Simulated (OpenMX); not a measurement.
# Ga2O3 under changes of volume

One of the cells (10.441 Å³/atom); the others are scaled copies at fixed shape and fractional positions:

```
CELL_PARAMETERS angstrom
2.58793 1.46547 4.36517
-2.35919 1.54186 4.21337
0.18053 -3.38036 4.40910
ATOMIC_POSITIONS crystal
Ga 0.32497 0.37031 0.35198
Ga 0.14725 0.14440 0.13974
Ga 0.64084 0.65814 0.63337
Ga 0.84656 0.85934 0.85638
O 0.55723 0.95958 0.24782
O 0.24925 0.55421 0.94763
O 0.95847 0.24755 0.54997
O 0.44957 0.04090 0.75391
O 0.74629 0.43623 0.08054
O 0.07956 0.72935 0.43867
```

```yaml
Program: OpenMX 3.8.5
Functional: LDA
Potentials_or_basis: OpenMX 2013 LDA set, Ga7.0-s3p2d2, O6.0-s2p2d1, fixed grid of 56 × 56 × 63 points
k_mesh: 7 × 7 × 7
Occupations: fermi-dirac, width 0.05 eV
Spin: no spin polarisation
```

```csv
volume (Å³/atom),energy over the lowest point (meV/atom),gap on the mesh (eV),largest force (eV/Å)
9.814,?,?,?
10.023,0.00,1.76,5.534
10.232,4.91,1.56,5.131
10.441,14.76,1.38,4.754
10.650,28.96,1.20,4.436
10.858,47.08,1.03,4.154
11.067,68.66,0.87,3.896
```

Task: What does the run at 9.814 Å³/atom give?

Result: Energy over the lowest point 0.60 meV/atom; gap on the mesh 1.96 eV; largest force 5.965 eV/Å.

Worked out: A Birch-Murnaghan fit of order 3 (a polynomial in V^(-2/3)) to the other rows has its minimum at 9.94 Å³/atom, just outside them, with B0 = V·E''(V) = 212 GPa and B' = 4.6 at fixed shape and positions, which overstates the stiffness. It gives 0.66 meV/atom at 9.814 Å³/atom, against the run's 0.60. A straight line through the other rows of the gap, of slope -8.97 eV per unit of ln V, extrapolates to 1.94 eV, against the run's 1.96.

Energies are extrapolated to zero smearing.

Caveats: the basis has few d functions beyond the semicore shells, which can make volumes several per cent too large; an odd mesh through Γ misses points on the zone boundary, where band edges often lie; the basis of atomic orbitals isn't converged, which shifts pressures, moduli and gaps; forces of over 1 eV/Å show positions far from the minimum, so gaps and moduli don't describe the material at rest. Spin-orbit coupling on Ga is left out.

Cost: 7 timed runs behind this (LDA single point; inputs of 10 atoms) took 17 to 18 min of wall time each (median 18 min), on one thread of Arm Neoverse N1. Launch command: `openmx Ga2O3.dat -nt 1 > Ga2O3.std`. The hosts were shared, so the times are rough.
